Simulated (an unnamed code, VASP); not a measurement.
# AlPt in VASP and in the unnamed code

File INCAR:

```
SYSTEM = AlPt
  PREC = Accurate
  ENCUT = 600
  EDIFF = 1E-6
  ISMEAR = 0
  SIGMA = 0.15
  LREAL = .False.
  LASPH = .True.
  NELM = 100
  ALGO = Normal
  ISIF = 3
  LWAVE = .False.
  LCHARG = .False.
  GGA = PS
  IBRION = 2
  NSW = 100
  EDIFFG = -0.01
```

Contents of KPOINTS:

```
regular mesh
0
Gamma
  12 12 12
  0 0 0
```

Contents of POSCAR:

```
AlPt
1.0
    3.0601616564      0.0000000000      0.0000000000
    0.0000000000      3.0601616564      0.0000000000
    0.0000000000      0.0000000000      3.0601616564
Al Pt
1 1
Direct
    0.0010999638      0.0192021425      0.0171956054
    0.4989000362      0.4807978575      0.4828043946
```

Input for the unnamed code:

```yaml
crystal:
  lattice:
    - [3.0601616564, 0.0, 0.0]
    - [0.0, 3.0601616564, 0.0]
    - [0.0, 0.0, 3.0601616564]
  atoms:
    - { symbol: Al, position: [0.0010999638, 0.0192021425, 0.0171956054] }
    - { symbol: Pt, position: [0.4989000362, 0.4807978575, 0.4828043946] }
basis:
  ecutwfc: 420
kpoints:
  mp_grid: { grid: [12, 12, 12] }
hamiltonian:
  xc: pbesol
scf:
  occupations: { method: gaussian, width: 0.15 }
output:
  forces: true
  stress: true
  eigenvalues: true
relax:
  adjacent_minimum: "off"
  f_tol: 0.01
  max_steps: 80
  cell: { stress_tol: 0.1 }
```

Change from the starting cell: all atoms moved at random, sigma 0.15 Å a component; relaxed back.

Alike in both runs: task relaxation of cell and atoms; functional PBEsol; k mesh 12 × 12 × 12; occupations gaussian, width 0.15 eV; no spin polarisation.

|  | VASP | unnamed code |
| --- | --- | --- |
| version | VASP 6.6.1 | unnamed code |
| potentials or method | VASP PAW PBE potentials, release 64 (Al, Pt) | scalar-relativistic, plane waves, PAW |
| plane-wave cutoff (eV) | 600 | 420 |
| valence electrons in the cell | 13 | 21 |

The unnamed code gave:

```
gap on the k mesh at the Fermi level, each at its own relaxed structure (eV) : none
relaxed volume (Å³/atom)                                                     : 14.33
relaxed cell length with the largest relative difference (Å)                 : 3.062
energy change over the relaxation (meV/atom)                                 : -28
```

Which values does VASP return?

gap on the k mesh at the Fermi level, each at its own relaxed structure (eV): none; relaxed volume (Å³/atom): 14.34; relaxed cell length with the largest relative difference (Å): 3.070; energy change over the relaxation (meV/atom): -28.

A gap of «none» marks a metal or a gap that the smearing closes. The two sets of potentials don't hold the same shells in valence.

Caveats: the PAW data sets were made with another functional, which shifts forces and pressure a little (VASP). Spin-orbit coupling is left out, which matters for the levels of Pt.

Time and hardware:

- unnamed code: 156 s of wall time on 1 thread of an Arm Neoverse V2, started by `dft run input.yaml --threads 1 --pin off --max-ram 2560MiB --backend cpu --events-out ev --progress --plain --runs-dir out`.

Each time is that of a single run on a host shared with other jobs, which can slow it. The unnamed code's time covers its whole relaxation, of 5 steps. The unnamed code was a development build. These times show the scale of the cost.
